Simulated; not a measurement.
# MgCl2: single points about a listed cell

How do energy, forces, pressure and gap of MgCl2 change under further strains and shifts, distortions that keep the symmetry? Each case is one self-consistent run.

Computed with an electronic-structure code (DFT PBEsol, scalar-relativistic, plane waves, PAW, unless a step's input says otherwise).

1 further run of the same task is left out (set aside as unsound or not needed).

## 1. The system as given

It takes space group P-3m1 (No. 164, trigonal). The conventional cell has a = 3.641 Å, b = 3.641 Å, c = 5.927 Å, α = 90.00°, β = 90.00°, γ = 120.00°. Around Mg (site symmetry -3m) lie 6 Cl at 2.51 Å. Cl (site symmetry 3m) has 3 Mg at 2.51 Å as nearest neighbours.

As a file:

```cif
data_structure
_symmetry_space_group_name_H-M 'P-3m1'
_symmetry_Int_Tables_number 164
_cell_length_a 3.6410
_cell_length_b 3.6410
_cell_length_c 5.9270
_cell_angle_alpha 90.000
_cell_angle_beta 90.000
_cell_angle_gamma 120.000
_cell_volume 68.05
loop_
_atom_site_label
_atom_site_type_symbol
_atom_site_symmetry_multiplicity
_atom_site_Wyckoff_symbol
_atom_site_fract_x
_atom_site_fract_y
_atom_site_fract_z
_atom_site_occupancy
Mg1 Mg 1 a 0.00000 0.00000 0.00000 1
Cl1 Cl 2 d 0.33333 0.66667 0.23000 1
```

The structure comes from the Crystallography Open Database.

## 2. A change within the space group

What differs from the listed cell: strain xx, yy, zz, yz, xz, xy = -4.4, -4.4, +4.6, +0.0, +0.0, +0.0 %; atoms moved by 0.06 Å root mean square, at most 0.07 Å.

Contents of input.yaml:

```yaml
crystal:
  lattice:
    - [3.4802504728, 0.0, 0.0]
    - [-1.7401252364, 3.013985321, 0.0]
    - [0.0, 0.0, 6.19875295]
  atoms:
    - { symbol: Mg, position: [0.0, 0.0, 0.0] }
    - { symbol: Cl, position: [0.3333333333, 0.6666666667, 0.2176017054] }
    - { symbol: Cl, position: [0.6666666667, 0.3333333333, 0.7823982946] }
basis:
  ecutwfc: 420
kpoints:
  mp_grid: { grid: [9, 9, 4] }
hamiltonian:
  xc: pbesol
scf:
  occupations: { method: gaussian, width: 0.02 }
output:
  forces: true
  stress: true
  eigenvalues: true
```

The run is started by

```sh
> dft run input.yaml --threads 1 --pin off --max-ram 1331MiB --backend cpu --events-out ev --progress --plain --runs-dir out
```

Log, cut to the lines that bear on the results:

```text
Warning: RAYON_NUM_THREADS=1 ignored (pool sized by the plan → 1); use --threads N
[...]
Pseudopotentials: kind: paw
Pseudopotential: Mg, paw, valence charge 10, recommended cutoff 420 eV (normal), Mg.paw
Pseudopotential: Cl, paw, valence charge 7, recommended cutoff 420 eV (normal), Cl.paw
Functional definition: PBEsol
[...]
Crystal: 3 atoms, lattice volume = 65.021 Å³
Basis set: ecut = 420 eV, 1287 PW (Γ), exchange–correlation on 48×48×90 points (8 copies of the dense FFT grid, shifted against one another)
Bands: 16, of which v1, the nominal top of the filled ones, is band 12 counted from 1 (11 counted from 0)
Symmetry: 12 space group operations
Space group: P-3m1 (ITA 164), of the structure as read, at distance tolerance 4.0e-5 Å
k-points: 43 of 324
[...]
SCF iter   1: F=—  HF=-4039.193045 eV  |F-HF|=—  |Δ(HF+E_count)|=         —  Δρ=4.07e-3  dr2=1.34e-2  ethr=1.77e-3  ⟨swp⟩=7.8  Hψ=3974  notcnv=0
[...]
SCF iter   6: F=-4039.188132 eV  HF=-4039.188132 eV  |F-HF|=1.81e-8  |Δ(HF+E_count)|=   4.59e-7  Δρ=5.36e-6  dr2=6.41e-9  ethr=4.17e-10  ⟨swp⟩=6.2  Hψ=3106  notcnv=0
[...]
SCF converged after 6 iterations
Free energy (F): -4039.188132 eV
[...]
E sigma→0 (E₀):  -4039.188132 eV
Fermi energy:    5.230885 eV
[...]
--- Forces (eV/Å), atoms counted from 1 ---
  atom   1  Mg     0.00000000    -0.00000000     0.00000000
  atom   2  Cl     0.00000000     0.00000000     0.59223968
  atom   3  Cl     0.00000000    -0.00000000    -0.59223968
[...]
--- Stress (GPa, compression-positive) ---
        5.732583       0.000000       0.000000
        0.000000       5.732583       0.000000
        0.000000       0.000000       4.049055
  P = ⅓ Tr σ = 5.1714 GPa (51.714 kbar)
--- Band table (eV; the first three rows and the last of 43) ---
  k-point 0: bands = ["-70.4929", "-37.4393", "-37.4384", "-37.4384", "-11.8751", "-10.9531", "-1.1583", "1.6837", "1.6837", "2.0272", "2.1513", "2.1513", "8.3104", "9.5190", "12.5541", "12.7912"]
[...]
```

Run time: 6.9 s. Hardware: 1 thread of an x86-64 CPU, shared host; peak memory 0.35 GiB.

## 3. Changed: preconditioner kerker, scf.algorithm direct_min

input.yaml: that of step 2 with these lines changed.

```diff
@@ -17,5 +17,7 @@
   occupations: { method: gaussian, width: 0.02 }
+  mixing: { preconditioner: kerker }
+  algorithm: direct_min
 output:
   forces: true
+  eigenvalues: true
   stress: true
-  eigenvalues: true
```

The run is started by

```sh
> dft run input.yaml --threads 1 --pin off --max-ram 1331MiB --backend cpu --events-out ev --progress --plain --runs-dir out
```

Log, cut to the lines that bear on the results:

```text
Warning: RAYON_NUM_THREADS=1 ignored (pool sized by the plan → 1); use --threads N
[...]
[... 4 set-up lines as earlier in the session ...]
[...]
Crystal: 3 atoms, lattice volume = 65.021 Å³
Basis set: ecut = 420 eV, 1287 PW (Γ), exchange–correlation on 48×48×90 points (8 copies of the dense FFT grid, shifted against one another)
Bands: 16, of which v1, the nominal top of the filled ones, is band 12 counted from 1 (11 counted from 0)
[... 2 set-up lines as earlier in the session ...]
k-points: 43 of 324
[...]
SCF iter   1: F=—  HF=-4039.192527 eV  |F-HF|=—  |Δ(HF+E_count)|=         —  Δρ=4.22e-3  dr2=1.44e-2  ethr=1.77e-3  ⟨swp⟩=13.0  Hψ=3670  notcnv=0
[...]
SCF converged after 6 iterations
Stability not checked: this state was not tested for a lower state beside it, because a direct minimisation reached the state, and no test of it is asked (direct_minimisation; see scf.lower_state_search)
Free energy (F): -4039.188132 eV
[...]
E sigma→0 (E₀):  -4039.188132 eV
Fermi energy:    5.230835 eV
[...]
--- Forces (eV/Å), atoms counted from 1 ---
  atom   1  Mg     0.00000000    -0.00000000     0.00000000
  atom   2  Cl     0.00000000     0.00000000     0.59226159
  atom   3  Cl     0.00000000    -0.00000000    -0.59226159
[...]
--- Stress (GPa, compression-positive) ---
        5.732474       0.000000      -0.000000
        0.000000       5.732474       0.000000
        0.000000       0.000000       4.049053
  P = ⅓ Tr σ = 5.1713 GPa (51.713 kbar)
--- Band table (eV; the first three rows and the last of 43) ---
  k-point 0: bands = ["-70.4928", "-37.4393", "-37.4383", "-37.4383", "-11.8752", "-10.9531", "-1.1583", "1.6836", "1.6836", "2.0271", "2.1513", "2.1513", "8.3104", "9.5190", "12.5541", "12.7912"]
[...]
```

Wall time 14 s (1 thread of an x86-64 CPU, shared host); peak memory 0.38 GiB.

```csv
run,ending,energy change,pressure (GPa),gap (eV),force (eV/Å),cycles,time
step 2,converged,0,5.2,6.16,0.59,6,6.9 s
variant,converged,0.0 meV/atom,5.2,6.16,0.59,6,14 s
```

Energy and cycle count are those of the reference, so the change (mixing and solver) left the result and the number of cycles as they were. Cost: 14 s against 6.9 s.

## 4. A distortion that keeps the symmetry

The change: strain xx, yy, zz, yz, xz, xy = -0.8, -0.8, +5.2, +0.0, +0.0, +0.0 %; atoms moved by 0.15 Å root mean square, at most 0.18 Å.

Contents of input.yaml:

```yaml
crystal:
  lattice:
    - [3.6119090564, 0.0, 0.0]
    - [-1.8059545282, 3.128004999, 0.0]
    - [0.0, 0.0, 6.23526327]
  atoms:
    - { symbol: Mg, position: [0.0, 0.0, 0.0] }
    - { symbol: Cl, position: [0.3333333333, 0.6666666667, 0.2609957366] }
    - { symbol: Cl, position: [0.6666666667, 0.3333333333, 0.7390042634] }
basis:
  ecutwfc: 420
kpoints:
  mp_grid: { grid: [9, 9, 4] }
hamiltonian:
  xc: pbesol
scf:
  occupations: { method: gaussian, width: 0.02 }
output:
  forces: true
  stress: true
  eigenvalues: true
```

The run is started by

```sh
> dft run input.yaml --threads 1 --pin off --max-ram 1331MiB --backend cpu --events-out ev --progress --plain --runs-dir out
```

Log, cut to the lines that bear on the results:

```text
Warning: RAYON_NUM_THREADS=1 ignored (pool sized by the plan → 1); use --threads N
[...]
[... 4 set-up lines as earlier in the session ...]
[...]
Crystal: 3 atoms, lattice volume = 70.446 Å³
Basis set: ecut = 420 eV, 1353 PW (Γ), exchange–correlation on 50×50×90 points (8 copies of the dense FFT grid, shifted against one another)
Bands: 16, of which v1, the nominal top of the filled ones, is band 12 counted from 1 (11 counted from 0)
[... 1 set-up line as earlier in the session ...]
Space group: P-3m1 (ITA 164), of the structure as read, at distance tolerance 4.1e-5 Å
k-points: 43 of 324
[...]
SCF iter   1: F=—  HF=-4038.891654 eV  |F-HF|=—  |Δ(HF+E_count)|=         —  Δρ=3.72e-3  dr2=1.37e-2  ethr=1.77e-3  ⟨swp⟩=8.0  Hψ=3849  notcnv=0
[...]
SCF iter   6: F=-4038.887569 eV  HF=-4038.887569 eV  |F-HF|=1.79e-8  |Δ(HF+E_count)|=   5.27e-7  Δρ=3.64e-6  dr2=8.38e-9  ethr=4.17e-10  ⟨swp⟩=5.1  Hψ=3012  notcnv=0
[...]
SCF converged after 6 iterations
Free energy (F): -4038.887569 eV
[...]
E sigma→0 (E₀):  -4038.887569 eV
Fermi energy:    3.994671 eV
[...]
--- Forces (eV/Å), atoms counted from 1 ---
  atom   1  Mg     0.00000000     0.00000000     0.00000000
  atom   2  Cl     0.00000000     0.00000000    -1.49252566
  atom   3  Cl     0.00000000     0.00000000     1.49252566
[...]
--- Stress (GPa, compression-positive) ---
       -3.095873      -0.000000       0.000000
        0.000000      -3.095873       0.000000
       -0.000000       0.000000     -10.019386
  P = ⅓ Tr σ = -5.4037 GPa (-54.037 kbar)
--- Band table (eV; the first three rows and the last of 43) ---
  k-point 0: bands = ["-71.9993", "-38.9452", "-38.9452", "-38.9197", "-11.7125", "-11.1675", "-1.5488", "1.4647", "1.5227", "1.5227", "1.7916", "1.7916", "6.1977", "8.8218", "11.6340", "12.2758"]
[...]
```

Run time: 6.2 s. Hardware: 1 thread of an x86-64 CPU, shared host; peak memory 0.35 GiB.

## 5. Variant: xc_grid 1, dr2_threshold 1.0e-06

input.yaml: that of step 4 with these lines changed.

```diff
@@ -11,2 +11,3 @@
   ecutwfc: 420
+  xc_grid: 1
 kpoints:
@@ -17,5 +18,6 @@
   occupations: { method: gaussian, width: 0.02 }
+  convergence: { dr2_threshold: 1.0e-06 }
 output:
   forces: true
+  eigenvalues: true
   stress: true
-  eigenvalues: true
```

The run is started by

```sh
> dft run input.yaml --threads 1 --pin off --max-ram 1331MiB --backend cpu --events-out ev --progress --plain --runs-dir out
```

Log, cut to the lines that bear on the results:

```text
Warning: scf.convergence.dr2_threshold = 1e-6 eV is looser than this run's default, which is 1e-7 eV or tighter. The error in the forces grows as the threshold's square root, so leave the key out unless less accurate forces are enough
Warning: output.stress: scf.convergence.dr2_threshold = 1e-6 eV is looser than the 3e-10 eV advised for a printed stress (1e-10 eV for each atom of the cell: 3). What an SCF threshold leaves in a stress goes as its square root, and in the free energy as the threshold itself, and one [...]
Warning: RAYON_NUM_THREADS=1 ignored (pool sized by the plan → 1); use --threads N
[...]
[... 4 set-up lines as earlier in the session ...]
[...]
Crystal: 3 atoms, lattice volume = 70.446 Å³
Basis set: ecut = 420 eV, 1353 PW (Γ)
Bands: 16, of which v1, the nominal top of the filled ones, is band 12 counted from 1 (11 counted from 0)
[... 2 set-up lines as earlier in the session ...]
k-points: 43 of 324
[...]
SCF iter   1: F=—  HF=-4038.891662 eV  |F-HF|=—  |Δ(HF+E_count)|=         —  Δρ=3.72e-3  dr2=1.37e-2  ethr=1.77e-3  ⟨swp⟩=8.0  Hψ=3849  notcnv=0
[...]
SCF iter   6: F=-4038.887587 eV  HF=-4038.887587 eV  |F-HF|=1.79e-8  |Δ(HF+E_count)|=   5.27e-7  Δρ=3.60e-6  dr2=8.15e-9  ethr=7.00e-10  ⟨swp⟩=2.1  Hψ=2507  notcnv=0
[...]
SCF converged after 6 iterations
Free energy (F): -4038.887587 eV
[...]
E sigma→0 (E₀):  -4038.887587 eV
Fermi energy:    3.994675 eV
[...]
--- Forces (eV/Å), atoms counted from 1 ---
  atom   1  Mg     0.00000000     0.00000000     0.00000000
  atom   2  Cl     0.00000000     0.00000000    -1.49251417
  atom   3  Cl    -0.00000000     0.00000000     1.49251417
[...]
--- Stress (GPa, compression-positive) ---
       -3.095905       0.000000       0.000000
        0.000000      -3.095905       0.000000
        0.000000       0.000000     -10.019117
  P = ⅓ Tr σ = -5.4036 GPa (-54.036 kbar)
--- Band table (eV; the first three rows and the last of 43) ---
  k-point 0: bands = ["-71.9993", "-38.9452", "-38.9452", "-38.9196", "-11.7125", "-11.1675", "-1.5488", "1.4647", "1.5227", "1.5227", "1.7916", "1.7916", "6.1977", "8.8218", "11.6340", "12.2758"]
[...]
```

Run time: 7.4 s. Hardware: 1 thread of an x86-64 CPU, shared host; peak memory 0.34 GiB.

```csv
run,ending,energy change,pressure (GPa),gap (eV),force (eV/Å),cycles,time
step 4,converged,0,-5.4,4.41,1.49,6,6.2 s
variant,converged,0.0 meV/atom,-5.4,4.41,1.49,6,7.4 s
```

Changing the numerical grids and convergence setting hardly moves the energy: 0.0 meV/atom.

## 6. A change within the space group

What differs from the listed cell: strain xx, yy, zz, yz, xz, xy = -4.2, -4.2, +1.8, +0.0, +0.0, +0.0 %; atoms moved by 0.15 Å root mean square, at most 0.18 Å.

Contents of input.yaml:

```yaml
crystal:
  lattice:
    - [3.4876781142, 0.0, 0.0]
    - [-1.7438390571, 3.0204178471, 0.0]
    - [0.0, 0.0, 6.03303403]
  atoms:
    - { symbol: Mg, position: [0.0, 0.0, 0.0] }
    - { symbol: Cl, position: [0.3333333333, 0.6666666667, 0.1990042634] }
    - { symbol: Cl, position: [0.6666666667, 0.3333333333, 0.8009957366] }
basis:
  ecutwfc: 420
kpoints:
  mp_grid: { grid: [9, 9, 4] }
hamiltonian:
  xc: pbesol
scf:
  occupations: { method: gaussian, width: 0.02 }
output:
  forces: true
  stress: true
  eigenvalues: true
```

The run is started by

```sh
> dft run input.yaml --threads 1 --pin off --max-ram 1331MiB --backend cpu --events-out ev --progress --plain --runs-dir out
```

Log, cut to the lines that bear on the results:

```text
Warning: RAYON_NUM_THREADS=1 ignored (pool sized by the plan → 1); use --threads N
[...]
[... 4 set-up lines as earlier in the session ...]
[...]
Crystal: 3 atoms, lattice volume = 63.553 Å³
Basis set: ecut = 420 eV, 1275 PW (Γ), exchange–correlation on 48×48×90 points (8 copies of the dense FFT grid, shifted against one another)
Bands: 16, of which v1, the nominal top of the filled ones, is band 12 counted from 1 (11 counted from 0)
[... 2 set-up lines as earlier in the session ...]
k-points: 43 of 324
[...]
SCF iter   1: F=—  HF=-4038.832265 eV  |F-HF|=—  |Δ(HF+E_count)|=         —  Δρ=3.97e-3  dr2=1.13e-2  ethr=1.77e-3  ⟨swp⟩=6.9  Hψ=4039  notcnv=0
[...]
SCF iter   6: F=-4038.827097 eV  HF=-4038.827097 eV  |F-HF|=1.00e-8  |Δ(HF+E_count)|=   1.58e-7  Δρ=6.75e-6  dr2=1.91e-8  ethr=4.17e-10  ⟨swp⟩=4.0  Hψ=2762  notcnv=0
[...]
SCF converged after 6 iterations
Free energy (F): -4038.827097 eV
[...]
E sigma→0 (E₀):  -4038.827097 eV
Fermi energy:    5.675104 eV
[...]
--- Forces (eV/Å), atoms counted from 1 ---
  atom   1  Mg     0.00000000    -0.00000000     0.00000000
  atom   2  Cl     0.00000000     0.00000000     1.98301606
  atom   3  Cl     0.00000000    -0.00000000    -1.98301606
[...]
--- Stress (GPa, compression-positive) ---
       11.464961       0.000000      -0.000000
        0.000000      11.464961      -0.000000
       -0.000000      -0.000000      12.031537
  P = ⅓ Tr σ = 11.6538 GPa (116.538 kbar)
--- Band table (eV; the first three rows and the last of 43) ---
  k-point 0: bands = ["-70.0697", "-37.0273", "-37.0172", "-37.0172", "-12.0563", "-10.7099", "-0.9216", "1.4587", "1.4587", "2.1861", "2.1861", "2.4185", "8.8311", "9.6202", "12.6438", "12.6438"]
[...]
```

Wall time 5.7 s (1 thread of an x86-64 CPU, shared host); peak memory 0.35 GiB.

## 7. Changed: ecutrho_ratio 12, chi_scale 0.0

input.yaml: that of step 6 with these lines changed.

```diff
@@ -11,2 +11,3 @@
   ecutwfc: 420
+  ecutrho_ratio: 12
 kpoints:
@@ -17,5 +18,6 @@
   occupations: { method: gaussian, width: 0.02 }
+  initial_density: { chi_scale: 0.0 }
 output:
   forces: true
+  eigenvalues: true
   stress: true
-  eigenvalues: true
```

The run is started by

```sh
> dft run input.yaml --threads 1 --pin off --max-ram 1331MiB --backend cpu --events-out ev --progress --plain --runs-dir out
```

Log, cut to the lines that bear on the results:

```text
Warning: RAYON_NUM_THREADS=1 ignored (pool sized by the plan → 1); use --threads N
[...]
[... 4 set-up lines as earlier in the session ...]
[...]
Crystal: 3 atoms, lattice volume = 63.553 Å³
Basis set: ecut = 420 eV, 1275 PW (Γ), exchange–correlation on 90×90×144 points (8 copies of the dense FFT grid, shifted against one another)
Bands: 16, of which v1, the nominal top of the filled ones, is band 12 counted from 1 (11 counted from 0)
[... 2 set-up lines as earlier in the session ...]
k-points: 43 of 324
[...]
SCF iter   1: F=—  HF=-4039.114523 eV  |F-HF|=—  |Δ(HF+E_count)|=         —  Δρ=3.22e-2  dr2=8.92e-1  ethr=3.10e-3  ⟨swp⟩=6.7  Hψ=3950  notcnv=0
[...]
SCF iter   7: F=-4038.827098 eV  HF=-4038.827098 eV  |F-HF|=1.75e-9  |Δ(HF+E_count)|=   6.61e-7  Δρ=3.54e-6  dr2=6.14e-9  ethr=4.17e-10  ⟨swp⟩=7.0  Hψ=3713  notcnv=0
[...]
SCF converged after 7 iterations
Free energy (F): -4038.827098 eV
[...]
E sigma→0 (E₀):  -4038.827098 eV
Fermi energy:    5.675058 eV
[...]
--- Forces (eV/Å), atoms counted from 1 ---
  atom   1  Mg     0.00000000     0.00000000     0.00000000
  atom   2  Cl     0.00000000     0.00000000     1.98297394
  atom   3  Cl     0.00000000     0.00000000    -1.98297394
[...]
--- Stress (GPa, compression-positive) ---
       11.465107       0.000000      -0.000000
        0.000000      11.465107       0.000000
       -0.000000       0.000000      12.031657
  P = ⅓ Tr σ = 11.6540 GPa (116.540 kbar)
--- Band table (eV; the first three rows and the last of 43) ---
  k-point 0: bands = ["-70.0697", "-37.0273", "-37.0172", "-37.0172", "-12.0563", "-10.7099", "-0.9217", "1.4587", "1.4587", "2.1861", "2.1861", "2.4185", "8.8310", "9.6202", "12.6438", "12.6438"]
[...]
```

Run time: 7.9 s. Hardware: 1 thread of an x86-64 CPU, shared host; peak memory 0.45 GiB.

```csv
run,ending,energy change,pressure (GPa),gap (eV),force (eV/Å),cycles,time
step 6,converged,0,11.7,6.31,1.98,6,5.7 s
variant,converged,0.0 meV/atom,11.7,6.31,1.98,7,7.9 s
```

Changing the numerical grids and start leaves the energy as it was (0.0 meV/atom).

## 8. All points side by side

```
step                                  case  energy (meV/atom)  pressure (GPa)  largest force (eV/Å)  gap on the mesh (eV)
   2       a change within the space group               +0.0             5.2                  0.59                  6.16
   4  a distortion that keeps the symmetry             +100.2            -5.4                  1.49                  4.41
   6       a change within the space group             +120.3            11.7                  1.98                  6.31
```

Energies are counted from step 2, with the smearing taken to zero. 

Among the distorted cells of the listed formula and level the largest force, 1.98 eV/Å, comes in step 6, shared by 2 atoms. Among the distorted cells of the listed formula and level the gap runs from 4.41 eV to 6.31 eV.

These are semilocal Kohn-Sham gaps, which aren't the measured quantity. Such gaps usually fall short of the measured ones.
